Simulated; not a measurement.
Crystal: EuZn2Sb2.

```
Eu Sb Zn
1.0
     4.51087    0.00000    0.00000
    -2.25543    3.90652    0.00000
     0.00000    0.00000    7.52255
Eu Sb Zn
1 2 2
Direct
  0.00000 0.00000 0.00000
  0.33333 0.66667 0.26743
  0.66667 0.33333 0.73257
  0.33333 0.66667 0.63850
  0.66667 0.33333 0.36150
```

The cell is a database's computed one.

Base run:

```yaml
Program: an electronic-structure code
Functional: PBE
Potentials_or_basis: built-in PAW
Cutoff: "420 eV (not typed: the program's choice for these potentials)"
k_mesh: 7 × 7 × 4
Occupations: fermi-dirac, width 0.05 eV
Spin: collinear spin, ferromagnetic start
Starting_moments: "[7.0, 0.0, 0.0, 0.0, 0.0] μB"
```

Its results: band gap on the k mesh none (metal or under the smearing width); pressure 0.8 GPa; net moment 6.95 μB per cell; site moments Eu +6.83; Sb -0.02; Zn -0.00 μB; largest force 0.174 eV/Å.

**Question.** The run is repeated on the same cell with these changes: functional from PBE to r2SCAN; cutoff from 420 eV (not typed: the program's choice for these potentials) to 500 eV (not typed: the program's choice for these potentials). What comes out?

**Answer.** Band gap on the k mesh none (metal or under the smearing width); pressure -0.2 GPa; net moment 6.96 μB per cell; site moments Eu +6.89; Sb -0.03; Zn -0.01 μB; largest force 0.026 eV/Å.

Caveats: spin-orbit coupling is left out, which moves the levels of the heavy elements; a cell with one magnetic atom can't hold antiferromagnetic order, which such compounds often take; without U or exact exchange the f levels are misplaced, which can close gaps and shift moments and volumes; the magnetic or orbital state may not be the lowest (some runs); the PAW data sets come from PBE, with cores solved anew for the run's functional, which leaves a small shift of forces and pressure (some runs).

Wall times with 5 atoms in the input: PBE band structure, 24 s; r2SCAN band structure, 67 s. They ran on 2 threads of Intel Xeon Platinum 8488C (Sapphire Rapids). Launch command: `dft run input.yaml --threads 2 --pin off --max-ram 5632MiB --backend cpu --events-out ev --progress --plain --runs-dir out`. Each time covers all that its run computed. The hosts were shared, and the program was a development build.
